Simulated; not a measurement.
# CuSiO3 (Pmma): a series of runs

The runs below take CuSiO3 through relaxation of cell and atoms, with PBEsol, PBEsol+D3(BJ).

Program: an electronic-structure code. These are calculated values, not measurements. Logs are shortened: lines on timing, memory, paths and dates and some standing lists are left out, and cuts for length are marked.

## (1) The structure

It takes space group Pmma (No. 51, orthorhombic). Conventional cell: a = 8.958 Å, b = 2.860 Å, c = 4.918 Å, α = 90.00°, β = 90.00°, γ = 90.00°. Around Cu (site symmetry 2/m) lie 4 O at 1.93 Å. Around Si (site symmetry mm2) lie 4 O at 1.64 to 1.67 Å. Around O (site symmetry mm2) lie 2 Si at 1.67 Å. O (site symmetry m) is surrounded by 1 Si at 1.64 Å.

The cell is a database's computed one.

## (2) Relaxation of cell and atoms, PBEsol

Input file input.yaml:

```yaml
crystal:
  lattice:
    - [8.958139, 0.0, 0.0]
    - [0.0, 2.860253, 0.0]
    - [0.0, 0.0, 4.918236]
  atoms:
    - { symbol: Cu, position: [0.0, 0.0, 0.5] }
    - { symbol: Cu, position: [0.5, 0.0, 0.5] }
    - { symbol: Si, position: [0.25, 0.5, 0.122141] }
    - { symbol: Si, position: [0.75, 0.5, 0.877859] }
    - { symbol: O, position: [0.75, 0.0, 0.054768] }
    - { symbol: O, position: [0.25, 0.0, 0.945232] }
    - { symbol: O, position: [0.097254, 0.5, 0.304343] }
    - { symbol: O, position: [0.902746, 0.5, 0.695657] }
    - { symbol: O, position: [0.402746, 0.5, 0.304343] }
    - { symbol: O, position: [0.597254, 0.5, 0.695657] }
hamiltonian:
  xc: pbesol
  pseudopotentials: { kind: paw }
kpoints:
  mp_grid: { grid: [3, 9, 6] }
scf:
  occupations: { method: fermi_dirac, width: 0.05 }
output:
  forces: true
  stress: true
  eigenvalues: true
relax:
  f_tol: 0.01
  max_steps: 40
  cell: { stress_tol: 0.05 }
```

Potentials or basis: built-in PAW.

Command:

```bash
$ dft run input.yaml --threads 4 --pin off --max-ram 11264MiB --backend cpu --events-out ev --progress --plain --runs-dir out
```

Log:

```text
Warning: RAYON_NUM_THREADS=4 ignored (pool sized by the plan → 4); use --threads N
Engine: dft, x86_64-unknown-linux-gnu
Pseudopotentials: kind: paw
Pseudopotential: Cu, paw, valence charge 19, recommended cutoff 420 eV (normal), Cu.paw
Pseudopotential: Si, paw, valence charge 4, recommended cutoff 420 eV (normal), Si.paw
Pseudopotential: O, paw, valence charge 6, recommended cutoff 420 eV (normal), O.paw
Functional definition: PBEsol
  exchange = pbesol_x
  correlation = pbesol_c
Crystal: 10 atoms, lattice volume = 126.018 Å³
Basis set: ecut = 420 eV, 2493 PW (Γ), exchange–correlation on 120×40×72 points (8 copies of the dense FFT grid, shifted against one another)
Bands: 51, of which v1, the nominal top of the filled ones, is band 41 counted from 1 (40 counted from 0)
Symmetry: 8 space group operations
Space group: Pmma (ITA 51), of the structure as read, at distance tolerance 5.0e-5 Å
k-points: 40 of 162
Non-local potential: Cu, projectors of the file, l = 0: 3, l = 1: 2, l = 2: 3, l = 3: 1
Non-local potential: Si, projectors of the file, l = 0: 2, l = 1: 2, l = 2: 2
Non-local potential: O, projectors of the file, l = 0: 2, l = 1: 2, l = 2: 1
PAW form: soft (Blöchl's): semilocal exchange-correlation on the pseudo side does not see the compensation charge
PAW frozen core: Cu, regenerated for the run's functional, and the local potential with it (the file was generated under x = pbe(κ = 0.804, μ = 0.2195149727645171), c = pbe(β = 0.06672455060314922))
PAW frozen core: Si, regenerated for the run's functional, and the local potential with it (the file was generated under x = pbe(κ = 0.804, μ = 0.2195149727645171), c = pbe(β = 0.06672455060314922))
PAW frozen core: O, regenerated for the run's functional, and the local potential with it (the file was generated under x = pbe(κ = 0.804, μ = 0.2195149727645171), c = pbe(β = 0.06672455060314922))
PAW one-centre angular grid: Cu, 590 points (default); XC on 64 Gauss nodes
PAW one-centre angular grid: Si, 110 points (default); XC on 64 Gauss nodes
PAW one-centre angular grid: O, 110 points (default); XC on 64 Gauss nodes
Initial density: superposition of atomic densities (neutral atoms: chi_scale 0, normalization atom), corrected by the library's trained network
Initial wavefunctions: pseudopotential atomic-orbital guess
Functional: x = pbesol(κ = 0.804, μ = 0.12345679012345678), c = pbesol(β = 0.046)
SCF iter   1: F=—  HF=-17788.582309 eV  |F-HF|=—  |Δ(HF+E_count)|=         —  Δρ=1.43e-2  dr2=1.96e-1  ethr=1.77e-3  ⟨swp⟩=5.9  Hψ=8791  notcnv=0  defer=44
preconditioner: auto → LDOS  [metal: Δε(μ)=0.007 eV  Ē_g=13.007 eV  σ=0.050 eV  W_gap=0.03  n_scr=26 (ndim 8)  ℏωp=26.9 eV  f_vac=0.167  D(μ)=5.51/eV (n_scr^D=50)  β→1.0]
SCF iter   2: F=—  HF=-17788.595633 eV  |F-HF|=—  |Δ(HF+E_count)|=   1.33e-2  Δρ=1.67e-2  dr2=1.93e-1  ethr=2.39e-4  ⟨swp⟩=3.0  Hψ=4387  notcnv=0  defer=109
SCF iter   3: F=—  HF=-17788.530977 eV  |F-HF|=—  |Δ(HF+E_count)|=   6.47e-2  Δρ=4.46e-3  dr2=1.57e-2  ethr=2.36e-4  ⟨swp⟩=2.0  Hψ=3314  notcnv=0  defer=109
SCF iter   4: F=—  HF=-17788.531673 eV  |F-HF|=—  |Δ(HF+E_count)|=   6.96e-4  Δρ=4.30e-3  dr2=1.62e-2  ethr=1.91e-5  ⟨swp⟩=1.0  Hψ=1931  notcnv=0  defer=109
SCF iter   5: F=—  HF=-17788.529641 eV  |F-HF|=—  |Δ(HF+E_count)|=   2.03e-3  Δρ=2.39e-3  dr2=5.26e-3  ethr=1.91e-5  ⟨swp⟩=1.2  Hψ=1939  notcnv=0  defer=109
SCF iter   6: F=—  HF=-17788.528784 eV  |F-HF|=—  |Δ(HF+E_count)|=   8.57e-4  Δρ=5.89e-4  dr2=2.89e-4  ethr=6.42e-6  ⟨swp⟩=2.0  Hψ=2292  notcnv=0  defer=109
SCF iter   7: F=—  HF=-17788.528748 eV  |F-HF|=—  |Δ(HF+E_count)|=   3.59e-5  Δρ=1.62e-4  dr2=3.02e-5  ethr=3.53e-7  ⟨swp⟩=2.0  Hψ=2969  notcnv=0  defer=109
SCF iter   8: F=—  HF=-17788.528575 eV  |F-HF|=—  |Δ(HF+E_count)|=   1.73e-4  Δρ=4.66e-5  dr2=2.76e-6  ethr=3.68e-8  ⟨swp⟩=2.0  Hψ=2929  notcnv=0  defer=109
SCF iter   9: F=-17788.528574 eV  HF=-17788.528574 eV  |F-HF|=1.32e-8  |Δ(HF+E_count)|=   4.99e-7  Δρ=6.46e-6  dr2=3.36e-8  ethr=1.22e-10  ⟨swp⟩=10.4  Hψ=10181  notcnv=0
SCF 1 converged in 9 iterations: F = -17788.528574 eV  dr2 = 3.36e-8
relax step   1: F+E_penalty+E_count = -17788.52857422 eV  Δ(F+E_penalty+E_count) = +0.000e0 eV  max|allowed force component| = 4.642e-1 eV/Å  Δτ_max = 0.0000 Å  P = -3.185 GPa  Ω = 126.018 Å³  (9 SCF iters, dr2 threshold 1.00e-7 eV, accepted)
Crystal: 10 atoms, lattice volume = 122.952 Å³
Basis set: ecut = 420 eV, 2405 PW (Γ), exchange–correlation on 120×40×72 points (8 copies of the dense FFT grid, shifted against one another)
Initial density: handed on by an earlier stage of this run
Initial wavefunctions: those handed on with the density
iter 1 solved again at ethr=9.49e-6 eV; its pass at ethr=3.10e-3 eV (dr2=7.78e-3 eV) is discarded
SCF iter   1: F=—  HF=-17788.585626 eV  |F-HF|=—  |Δ(HF+E_count)|=         —  Δρ=3.71e-3  dr2=7.80e-3  ethr=9.49e-6  ⟨swp⟩=2.5  Hψ=8391  notcnv=0
preconditioner: auto → LDOS  [metal: Δε(μ)=0.007 eV  Ē_g=13.166 eV  σ=0.050 eV  W_gap=0.03  n_scr=26 (ndim 8)  ℏωp=27.2 eV  f_vac=0.140  D(μ)=5.95/eV (n_scr^D=62)  β→1.0]
SCF iter   2: F=—  HF=-17788.585722 eV  |F-HF|=—  |Δ(HF+E_count)|=   9.63e-5  Δρ=1.54e-3  dr2=2.07e-3  ethr=9.49e-6  ⟨swp⟩=2.2  Hψ=3173  notcnv=0
[... 154 lines left out ...]
iter 1 solved again at ethr=3.99e-7 eV; its pass at ethr=3.10e-3 eV (dr2=3.27e-4 eV) is discarded
SCF iter   1: F=—  HF=-17788.595121 eV  |F-HF|=—  |Δ(HF+E_count)|=         —  Δρ=3.06e-5  dr2=1.45e-7  ethr=3.99e-7  ⟨swp⟩=3.1  Hψ=14144  notcnv=0
eigensolver tolerance schedule: the retry pair's looser diagonalisation over-reported the residual by 2258.18 of it (diagonalisation noise at 0.41 of the residual, at the tolerance the schedule requests for it); recorded, not acted on — ethr = c·dr2/N_el stays at c = 1.0e-1
preconditioner: auto → LDOS  [metal: Δε(μ)=0.051 eV  Ē_g=13.247 eV  σ=0.050 eV  W_gap=0.24  n_scr=26 (ndim 8)  ℏωp=27.4 eV  f_vac=0.139  D(μ)=5.47/eV (n_scr^D=50)  β→1.0]
SCF iter   2: F=—  HF=-17788.594879 eV  |F-HF|=—  |Δ(HF+E_count)|=   2.42e-4  Δρ=9.02e-6  dr2=6.14e-8  ethr=1.77e-10  ⟨swp⟩=2.4  Hψ=3481  notcnv=0
SCF iter   3: F=—  HF=-17788.594879 eV  |F-HF|=—  |Δ(HF+E_count)|=   1.04e-8  Δρ=5.03e-6  dr2=1.82e-8  ethr=7.49e-11  ⟨swp⟩=2.0  Hψ=3238  notcnv=0
SCF iter   4: F=—  HF=-17788.594879 eV  |F-HF|=—  |Δ(HF+E_count)|=   2.67e-9  Δρ=2.65e-6  dr2=7.17e-9  ethr=2.22e-11  ⟨swp⟩=2.0  Hψ=3084  notcnv=0
SCF iter   5: F=—  HF=-17788.594879 eV  |F-HF|=—  |Δ(HF+E_count)|=  9.02e-10  Δρ=3.54e-6  dr2=1.03e-8  ethr=8.74e-12  ⟨swp⟩=2.5  Hψ=3202  notcnv=0
SCF iter   6: F=—  HF=-17788.594879 eV  |F-HF|=—  |Δ(HF+E_count)|=   1.77e-9  Δρ=1.46e-6  dr2=1.81e-9  ethr=8.74e-12  ⟨swp⟩=2.0  Hψ=2394  notcnv=0
SCF iter   7: F=-17788.594879 eV  HF=-17788.594879 eV  |F-HF|=4.00e-11  |Δ(HF+E_count)|=  3.06e-10  Δρ=2.07e-7  dr2=3.55e-11  ethr=1.00e-12  ⟨swp⟩=3.4  Hψ=7734  notcnv=0
SCF 14 converged in 7 iterations: F = -17788.594879 eV  dr2 = 3.55e-11
relax step  14: F+E_penalty+E_count = -17788.59487944 eV  Δ(F+E_penalty+E_count) = +1.195e-3 eV  max|allowed force component| = 8.931e-4 eV/Å  Δτ_max = 0.0000 Å  P = +0.001 GPa  Ω = 120.848 Å³  stress off target by 1.89e-2 GPa  SCF on the basis re-selected at this cell (its energy is not comparable with the rows above)  (7 SCF iters)
basis re-selected at this cell: Δ(F+E_penalty+E_count) = +1.195e-3 eV, ΔP = -0.005 GPa vs the last step (what re-selecting the basis moved, of the pressure what is left beyond the Pulay correction that the steps carried, after the strain that the cell walked since its last selection, with what the two solves' SCF thresholds leave and, on support functions, any second-order correction that the steps lacked; it is no measure of the basis error at this ecutwfc). This SCF's stress stands 1.89e-2 GPa from its target on what of the cell is left free (relax.cell.stress_tol is 5.00e-2 GPa) and its largest allowed force component is 8.93e-4 eV/Å (relax.f_tol is 1.00e-2 eV/Å): within both
SCF converged after 7 iterations
Free energy (F): -17788.594879 eV
Harris-Foulkes:  -17788.594879 eV  (|F-HF|=4.00e-11)
Internal energy: -17788.548513 eV  (E = F + TS)
E sigma→0 (E₀):  -17788.571696 eV
Entropy (-TS):   -0.046366 eV (-4.637 meV/atom)
Fermi energy:    6.910510 eV
--- Per-component energies (eV) ---
  E_band       = -1176.300714
  E_kinetic    = 1740.926178
  E_local      = -14705.563675  (includes V_loc(G=0)·N_el)
  E_nonlocal   = 1125.605326
  E_hartree    = 6331.381152
  E_xc         = -723.095070
  E_vxc        = -883.505637  (∫ρ·V_xc dr)
  E_paw        = -5165.588613  (= ΣΔE_a)
  E_vpaw       = -1116.541386  (= ΣTr[D̂ρ^β])
  E_aug_tail   = 0.015383  (compensation charges beyond the density's cutoff)
  E_ewald      = -6392.916448
  E_core_change = 0.687253  (= ΣΔE_core)
  E_smearing   = -0.046366  (= −TS)
  E_closure    = 0.000000  (closes the sum)
  Σ components = -17788.594879   (vs F -17788.594879, Δ=0.00e0)
--- Forces (eV/Å), atoms counted from 1 ---
  atom   1  Cu     0.00000000     0.00000000     0.00000000
  atom   2  Cu    -0.00000000     0.00000000     0.00000000
  atom   3  Si     0.00000000     0.00000000     0.00002629
  atom   4  Si     0.00000000     0.00000000    -0.00002629
  atom   5  O      0.00000000     0.00000000     0.00089309
  atom   6  O      0.00000000     0.00000000    -0.00089309
  atom   7  O     -0.00057434     0.00000000     0.00007479
  atom   8  O      0.00057434     0.00000000    -0.00007479
  atom   9  O      0.00057434     0.00000000     0.00007479
  atom  10  O     -0.00057434     0.00000000    -0.00007479
  max |Σ_I F_I| component: 6.10e-19 eV/Å
--- Stress (GPa, compression-positive) ---
        0.013645       0.000000       0.000000
        0.000000       0.009417       0.000000
        0.000000       0.000000      -0.018851
  P = ⅓ Tr σ = 0.0014 GPa (0.014 kbar)
--- Band table (eV; the first three rows and the last of 40) ---
  k-point 0: bands = ["-105.0869", "-105.0869", "-62.8557", "-62.8557", "-62.8170", "-62.8170", "-62.1772", "-62.1772", "-14.4031", "-14.2270", "-12.6882", "-12.4791", "-12.0817", "-12.0127", "-2.2080", "-1.0846", "-0.1568", "0.3772", "0.4468", "1.0033", "1.5029", "1.5661", "1.8284", "1.8430", "1.9030", "2.1433", "3.3474", "3.4562", "3.4691", "3.5509", "3.6759", "3.7313", "4.4341", "4.5866", "4.9545", "4.9575", "5.1858", "5.2314", "5.5708", "6.0354", "7.3032", "7.5248", "9.3481", "10.7934", "12.5104", "12.5275", "12.5903", "14.1009", "14.4685", "15.4992", "17.4029"]
  k-point 1: bands = ["-105.0869", "-105.0869", "-62.8557", "-62.8557", "-62.8170", "-62.8170", "-62.1772", "-62.1772", "-14.3792", "-14.2243", "-12.6741", "-12.5081", "-12.0921", "-12.0257", "-2.1831", "-1.1327", "-0.2033", "0.3754", "0.4548", "0.9719", "1.4994", "1.5638", "1.6027", "1.9771", "1.9892", "2.4445", "3.0959", "3.3107", "3.4380", "3.5449", "3.6843", "3.8929", "4.4476", "4.5861", "4.9541", "4.9571", "5.2042", "5.2491", "5.5775", "6.0677", "7.2997", "7.5207", "9.6631", "10.9521", "12.5098", "12.6032", "12.6583", "14.1477", "14.2417", "15.5025", "16.3288"]
  k-point 2: bands = ["-105.0869", "-105.0869", "-62.8557", "-62.8557", "-62.8170", "-62.8170", "-62.1772", "-62.1772", "-14.3230", "-14.2257", "-12.6441", "-12.5672", "-12.1132", "-12.0535", "-2.1292", "-1.2213", "-0.3165", "0.3732", "0.4698", "0.8871", "1.4927", "1.5589", "1.5650", "2.2225", "2.3000", "2.5311", "2.7457", "2.9871", "3.4080", "3.5329", "3.7011", "4.1719", "4.4561", "4.5722", "4.9533", "4.9562", "5.1201", "5.3442", "5.5960", "6.1390", "7.2927", "7.5128", "10.4651", "11.3128", "12.3350", "12.7763", "12.8604", "13.8092", "14.1730", "15.4920", "15.5188"]
  k-point 39: bands = ["-105.0859", "-105.0859", "-62.8725", "-62.8725", "-62.8150", "-62.8150", "-62.1760", "-62.1760", "-13.0692", "-13.0689", "-12.5253", "-12.4568", "-11.9726", "-11.8814", "-3.1108", "-2.9737", "-0.4706", "-0.2239", "0.1039", "0.1140", "0.4697", "0.6448", "0.8730", "1.1987", "2.3249", "2.4626", "2.7435", "2.9296", "3.3608", "3.5143", "3.8360", "4.2574", "4.8229", "4.8622", "4.8883", "4.9181", "5.4168", "5.4807", "5.6730", "5.8759", "6.7502", "6.8122", "13.0408", "13.1737", "13.7818", "13.8814", "14.1863", "14.2684", "14.6369", "15.2093", "15.7714"]
--- Relaxed structure (11 steps of the walk, 10 accepted, 3 SCFs on fresh bases) ---
  F+E_penalty+E_count = -17788.59487944 eV   max|allowed force component| = 8.931e-4 eV/Å   (the final SCF, on the basis selected at the relaxed cell)
  cell:  # Å, volume = 120.8477 Å³
    - [8.9002623101475, 0.0, 0.0]
    - [0.0, 2.858817065226343, 0.0]
    - [0.0, 0.0, 4.749512939134207]
  atoms:
    - { symbol: Cu, position: [6.656641461658807e-20, -4.2083907096401e-37, 0.49999999999999994] }
    - { symbol: Cu, position: [0.5, -4.2083907096401e-37, 0.49999999999999994] }
    - { symbol: Si, position: [0.25, 0.5, 0.11705782151712052] }
    - { symbol: Si, position: [0.7500000000000001, 0.5, 0.8829421784828794] }
    - { symbol: O, position: [0.7500000000000001, -4.2083907096401e-37, 0.0634307498938413] }
    - { symbol: O, position: [0.25, -4.2083907096401e-37, 0.9365692501061583] }
    - { symbol: O, position: [0.09690188052364146, 0.5, 0.3081215477788711] }
    - { symbol: O, position: [0.9030981194763584, 0.5, 0.6918784522211289] }
    - { symbol: O, position: [0.4030981194763586, 0.5, 0.3081215477788711] }
    - { symbol: O, position: [0.5969018805236415, 0.5, 0.6918784522211289] }
```

It took 24 s on 4 threads of AMD EPYC 9R45 (Zen 5), shared host; peak memory 0.64 GiB.

Results:

```yaml
Free_energy: -17788.5949 eV
Relaxed_volume: 12.08 Å³/atom
Relaxed_cell: a = 8.900 Å, b = 2.859 Å, c = 4.750 Å, α = 90.00°, β = 90.00°, γ = 90.00°
Space_group_after_relaxing_to_0.05_Å: Pmma (No. 51)
Energy_gained_by_relaxing: 6.6 meV/atom
Ionic_steps: 13
Pressure_after_relaxing: 0.0 GPa
Band_gap_on_the_k_mesh: none (metal or under the smearing width)
```

Step by step:
```csv
step,energy change (eV),largest force (eV/Å),volume (Å³)
1,0.0000,0.5960,126.02
2,-0.0565,0.3593,122.95
3,-0.0805,0.1384,121.20
4,-0.0791,0.0150,121.82
5,-0.0773,0.0139,122.35
6,-0.0771,0.0062,122.42
7,-0.0769,0.0011,122.46
8,-0.0649,0.0013,122.46
9,-0.0701,0.0036,121.41
10,-0.0710,0.0015,121.18
11,-0.0660,0.0018,121.18
12,-0.0675,0.0009,120.85
13,-0.0663,0.0009,120.85
```

Final structure:
```xyz
10
Lattice="8.9003 0.0000 0.0000 0.0000 2.8588 0.0000 0.0000 0.0000 4.7495" Properties=species:S:1:pos:R:3 pbc="T T T"
Cu    0.0000    0.0000    2.3748
Cu    4.4501    0.0000    2.3748
Si    2.2251    1.4294    0.5560
Si    6.6752    1.4294    4.1935
O     6.6752    0.0000    0.3013
O     2.2251    0.0000    4.4482
O     0.8625    1.4294    1.4634
O     8.0378    1.4294    3.2861
O     3.5877    1.4294    1.4634
O     5.3126    1.4294    3.2861
```

Caveat: the plane-wave basis is chosen anew once the cell has moved, so the energies of steps on either side of that aren't comparable; the pressure holds a Pulay correction of +0.6 GPa for the finite cutoff; the run has no spin polarisation; semilocal functionals often make such compounds metallic where correlation or magnetic order opens a gap, which also shifts bond lengths; the PAW data sets come from PBE, with cores solved anew for the run's functional, which leaves a small shift of forces and pressure. With open d or f shells a metallic result of PBEsol can be an artefact of self-interaction; +U or a hybrid may open a gap.

## (3) Relaxation of cell and atoms, PBEsol+D3(BJ)

Changes to input.yaml since step 2:

```diff
@@ -19,2 +19,3 @@
   pseudopotentials: { kind: paw }
+  dispersion: d3bj
 kpoints:
@@ -27,2 +28,6 @@
   eigenvalues: true
+  write_density: true
+  write_potential: true
+  elf: true
+  volumetric_format: npy
 relax:
```

Potentials or basis: built-in PAW.

Command:

```bash
$ dft run input.yaml --threads 4 --pin off --max-ram 11264MiB --backend cpu --events-out ev --progress --plain --runs-dir out
```

Wall time 27 s (4 threads of AMD EPYC 9R45 (Zen 5), shared host); peak memory 0.67 GiB.

Results (log left out):

```
Free energy                            : -17790.1229 eV
Relaxed volume                         : 11.17 Å³/atom
Relaxed cell                           : a = 8.509 Å, b = 2.852 Å, c = 4.603 Å, α = 90.00°, β = 90.00°, γ = 90.00°
Space group after relaxing (to 0.05 Å) : Pmma (No. 51)
Energy gained by relaxing              : 19.7 meV/atom
Ionic steps                            : 14
Pressure after relaxing                : 0.0 GPa
Band gap on the k mesh                 : none (metal or under the smearing width)
```

Step by step:
| step | energy change (eV) | largest force (eV/Å) | volume (Å³) |
| --- | --- | --- | --- |
| 1 | 0.0000 | 0.5982 | 126.02 |
| 2 | -0.1722 | 0.3330 | 117.78 |
| 3 | -0.2218 | 0.0905 | 110.78 |
| 4 | -0.2231 | 0.0305 | 111.60 |
| 5 | -0.2247 | 0.0156 | 112.45 |
| 6 | -0.2230 | 0.0110 | 113.20 |
| 7 | -0.2227 | 0.0037 | 113.29 |
| 8 | -0.1939 | 0.0029 | 113.29 |
| 9 | -0.2013 | 0.0449 | 112.11 |
| 10 | -0.2026 | 0.0226 | 111.87 |
| 11 | -0.2027 | 0.0026 | 111.85 |
| 12 | -0.1966 | 0.0024 | 111.85 |
| 13 | -0.1974 | 0.0006 | 111.69 |
| 14 | -0.1966 | 0.0006 | 111.69 |

Final structure:
```
Cu Si O
1.0
     8.50901    0.00000    0.00000
     0.00000    2.85164    0.00000
     0.00000    0.00000    4.60297
Cu Si O
2 2 6
Direct
  0.00000 0.00000 0.50000
  0.50000 0.00000 0.50000
  0.25000 0.50000 0.08753
  0.75000 0.50000 0.91247
  0.75000 0.00000 0.10035
  0.25000 0.00000 0.89965
  0.09115 0.50000 0.28613
  0.90885 0.50000 0.71387
  0.40885 0.50000 0.28613
  0.59115 0.50000 0.71387
```

Levels at points of the mesh, in eV from the Fermi level:
```csv
k point,band 37,band 38,band 39,band 40,band 41,band 42,band 43,band 44,band 45,band 46
"(0.00, 0.00, 0.00)",-1.63,-1.57,-1.37,-0.96,0.39,0.62,2.48,3.92,5.48,5.63
"(0.00, 0.00, -0.50)",-1.78,-1.39,-1.29,-0.67,0.35,0.58,4.37,4.53,5.28,5.97
```

Caveat: the plane-wave basis is chosen anew once the cell has moved, so the energies of steps on either side of that aren't comparable; the pressure holds a Pulay correction of +0.7 GPa for the finite cutoff; the run has no spin polarisation; semilocal functionals often make such compounds metallic where correlation or magnetic order opens a gap, which also shifts bond lengths; pairwise dispersion overbinds metals, which lowers pressure and volume; the PAW data sets come from PBE, with cores solved anew for the run's functional, which leaves a small shift of forces and pressure. With open d or f shells a metallic result of PBEsol can be an artefact of self-interaction; +U or a hybrid may open a gap.
